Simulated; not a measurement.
A run of the program:

The input input.yaml:

```yaml
crystal:
  lattice:
    - [0.0, 3.08, 3.08]
    - [3.08, 0.0, 3.08]
    - [3.08, 3.08, 0.0]
  atoms:
    - { symbol: Te, position: [0.5, 0.5, 0.5] }
    - { symbol: In, position: [0.0, 0.0, 0.0] }
hamiltonian:
  xc: lda
  pseudopotentials: { kind: paw }
kpoints:
  mp_grid: { grid: [6, 6, 6] }
scf:
  occupations: { method: fermi_dirac, width: 0.05 }
output:
  forces: true
  stress: true
elastic:
  mode: relaxed_ion
  stencil: two_point
```

Potentials or basis: built-in PAW.

Command:

```sh
$ dft run input.yaml --threads 2 --pin off --max-ram 5120MiB --backend cpu --events-out ev --progress --plain --runs-dir out
```

Hardware: 2 threads of Arm Neoverse V1 (shared host).

**Question.** How long does it take, and how much memory?

**Answer.** Wall time 6 s on 2 threads of Arm Neoverse V1, with other jobs on the host, peak memory 0.37 GiB. Counts: scf iterations 38, plane waves 1139, k points 16, bands 19.
